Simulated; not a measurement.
InTe:

```
Te In
1.0
     3.88236    0.00000    0.00000
     0.00000    3.88236    0.00000
     0.00000    0.00000    3.88236
Te In
1 1
Cartesian
  1.9412 1.9412 1.9412
  0.0000 0.0000 0.0000
```

The cell comes from a database or a generator and needn't be the stable form of this composition.

Base run:

```yaml
Program: an electronic-structure code
Functional: revPBE
Potentials_or_basis: built-in PAW
Cutoff: "420 eV (not typed: the program's choice for these potentials)"
k_mesh: 7 × 7 × 7
Occupations: fermi-dirac, width 0.05 eV
Spin: no spin polarisation
```

Its results: band gap on the k mesh none (metal or under the smearing width); pressure 1.1 GPa.

Question: After a change of settings the same cell gave: band gap on the k mesh none (metal or under the smearing width); pressure 0.1 GPa. Which change was it?
A. functional from revPBE to RPBE
B. functional from revPBE to PBE
C. functional from revPBE to LDA
D. functional from revPBE to HSE06 form with a typed share of exact exchange; k mesh from 7 × 7 × 7 to 4 × 4 × 4

Answer: B.

PBE binds more tightly than revPBE, so the same cell stands under less pressure.

Caveats: spin-orbit coupling is left out, which moves the levels of the heavy elements; the PAW data sets come from PBE, with cores solved anew for the run's functional, which leaves a small shift of forces and pressure (some runs).

Run times: 6 timed runs behind this (inputs of 2 atoms) took 2 to 18 s of wall time each (median 4.7 s), on 2 threads of Intel Xeon Platinum 8223CL (Skylake/Cascade Lake) or Intel Xeon at 2.5 GHz (Skylake/Cascade Lake). Of these: PBE single point, 2 s; revPBE band structure, 4.4 s; RPBE band structure, 4.9 s; LDA band structure, 5.7 s. Each time covers all that its run computed. The hosts were shared, and the program was a development build.
